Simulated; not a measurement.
Gap bowing between ZnS and CdS

Plane-wave DFT, r2SCAN, scalar-relativistic PAW potentials, cutoff 500 eV, no spin-orbit coupling; no spin polarisation. Cd takes a share x of the Zn sites in ordered cells of 8 atoms, both ends in space group P6_3mc; cell and atoms relaxed, the order of lowest energy found at each x, Kohn–Sham gaps over the whole zone.

| x | space group | V (Å³/atom) | gap (eV) |
| --- | --- | --- | --- |
| 0.000 | P6_3mc | 19.590 | 2.778 |
| 0.250 | Pm | 20.932 | 2.274 |
| 0.500 | Pmn2_1 | ? | ? |
| 0.750 | Pm | 23.826 | 1.751 |
| 1.000 | P6_3mc | 25.390 | 1.633 |

Question: Fit the bowing parameter and predict the missing row.

Answer: With E_g(x) = (1 − x)E_A + xE_B − b x(1 − x), the given alloys yield b = 1.16 eV at x = 0.250, 0.90 eV at x = 0.750; least squares gives b = 1.03 eV. At x = 0.500 the line stands at 2.206 eV and the fit at 1.948 eV; the run gave 1.984 eV. The miss is 36 meV and the given alloys lie within 25 meV of the curve, so the fit holds to that level. It describes the smallest gap of these ordered cells: a random alloy bows differently, and where the two ends have their conduction minimum in different valleys, each valley needs its own b. Another order at x = 0.500 has a gap of 1.885 eV against 1.984 eV, so the order alone moves the gap by 0.10 eV. A linear mix of volumes gives 22.490 Å³/atom against 22.290 (-0.9 %).

Cost: about 19 core-minutes for the runs cited, on Intel Xeon 6975P-C (Granite Rapids) (shared hosts).